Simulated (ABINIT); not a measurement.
GeS2, 6 atoms in the cell. The structure is tetragonal, space group P4_2/nmc (No. 137). The conventional cell has a = 3.487 Å, b = 3.487 Å, c = 11.380 Å, α = 90.00°, β = 90.00°, γ = 90.00°. Ge (site symmetry -4m2) is surrounded by 4 S at 2.24 Å. S (site symmetry 2mm) is surrounded by 2 Ge at 2.24 Å. Measurements of this composition are mostly on another form, of space group No. 14.

```yaml
Program: ABINIT 10.8.3 (patched build)
Task: band structure
Functional: r2SCAN
Potentials_or_basis: JTH PAW PBE v2.0
Cutoff: 707 eV
k_mesh: 5 × 5 × 2
Occupations: fermi-dirac, width 0.05 eV
Spin: no spin polarisation
Fine-grid_cutoff: 1306.15 eV
```

Potentials or basis: JTH PAW PBE v2.0.

The run is started by

```sh
$ abinit run.abi > log 2>&1
```

Hardware: 1 thread of Intel(R) Xeon(R) Platinum 8488C (Sapphire Rapids), with other jobs on the host.

Problem. How long does it take, and how much memory?

Solution. Wall time 37 min on 1 thread of Intel(R) Xeon(R) Platinum 8488C (Sapphire Rapids), on a shared host, peak memory 0.89 GiB. Counts: scf iterations 12, mpi ranks 1, k points 12, bands 32, plane waves 5940.
